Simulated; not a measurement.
Space group Pmmn:1 (No. 59). a = 4.303 Å, b = 5.544 Å, c = 4.908 Å, α = 90.00°, β = 90.00°, γ = 90.00°
```json
{"atom": "Cu", "site": "2b", "symmetry": "mm2", "x": "0.5000", "y": "0.0000", "z": "0.2929"}
{"atom": "Cu", "site": "4e", "symmetry": "m..", "x": "0.0000", "y": "0.2458", "z": "0.1529"}
{"atom": "Sn", "site": "2a", "symmetry": "mm2", "x": "0.0000", "y": "0.0000", "z": "0.6529"}
```

Equation of state of this Cu3Sn structure (not necessarily the ground state), with shape and atoms relaxed at each volume where symmetry leaves them free. It has no gap at any of these volumes. All numbers below come from an electronic-structure code, DFT PBE, scalar-relativistic, plane waves, PAW.

Cutoff 420 eV; k points 8×8×8 on the computed 8-atom cell (Γ-centred); Gaussian smearing, width 0.10 eV; no spin polarisation.

```json
{"V (Å³/atom)": "13.757", "E − E(largest V) (meV/atom)": "4.35", "P (GPa)": "7.58"}
{"V (Å³/atom)": "14.196", "E − E(largest V) (meV/atom)": "-10.62", "P (GPa)": "3.43"}
{"V (Å³/atom)": "14.635", "E − E(largest V) (meV/atom)": "-15.25", "P (GPa)": "-0.02"}
{"V (Å³/atom)": "15.074", "E − E(largest V) (meV/atom)": "-11.20", "P (GPa)": "-2.88"}
{"V (Å³/atom)": "15.513", "E − E(largest V) (meV/atom)": "0.00", "P (GPa)": "-5.18"}
```

Problem. Fit a third-order Birch–Murnaghan equation to E(V).

Solution. V0 = 14.64 Å³/atom, B0 = 105 GPa, B0' = 5.1.

Run times: 4 of the runs behind this (PBE fixed-volume relaxation; inputs of 8 atoms) took 2.8 to 3.6 min of wall time each, on 2 threads of Arm Neoverse V2. Launch command: `dft run input.yaml --threads 2 --pin off --max-ram 5120MiB --backend cpu --events-out ev --progress --plain --runs-dir out`. The hosts were shared, and the program was a development build.
